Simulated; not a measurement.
**Sensitivity of the gradients in Mg3V2O8 to the input**

Cell: a Materials Project structure (computed, not necessarily an observed phase).

Space group R-3m:H (No. 166); a = 5.9951, c = 13.7318 Å, γ = 120.00°.

| site | Wyckoff | site symmetry | x | y | z |
| --- | --- | --- | --- | --- | --- |
| Mg | 9e | .2/m | 0.1667 | 0.3333 | 0.3333 |
| V | 6c | 3m | 0.0000 | 0.0000 | 0.8760 |
| O6 | 18h | .m | 0.8215 | 0.1785 | 0.4155 |
| O7 | 6c | 3m | 0.0000 | 0.0000 | 0.7444 |

One atom of each set is listed; the run and its k-mesh use a cell of 13 atoms with edges of 5.74, 5.74, 5.74 Å.

Reference run. The numbers come from a DFT calculation (PBE, plane waves and PAW, scalar-relativistic, 420 eV cutoff, Γ-centred 5×5×5 k-points, Fermi–Dirac smearing 0.02 eV).

(1) The input is changed as follows: `hamiltonian.hubbard`: not typed → {sites: [{species: V, l: d, u_eff: 4.0}], double_counting: fll}. What happens to V_zz (10²¹ V/m²) and η?

Results:

(1) 

```tsv
site	V_zz reference	η reference	V_zz changed	η changed
Mg	1.20	0.89	1.20	0.86
V	0.083	0.00	0.21	0.00
O6	2.70	0.08	3.21	0.03
O7	3.87	0.00	3.99	0.00
```

The largest change of V_zz is on O6, from 2.70 to 3.21. In per cent, |V_zz| changes by 0 on Mg, +3 to +19 on O (all sites that start above 0.5). SCF iterations: 8 and 12.

Run times: of two timed runs behind this (inputs of 13 atoms), the shorter took 17 s of wall time and the longer 22 s, on one thread of Arm Neoverse V2. Launch command: `dft run input.yaml --threads 1 --pin off --max-ram 2560MiB --backend cpu --events-out ev --progress --plain --runs-dir out`. The hosts were shared with other jobs. The program was a development build.
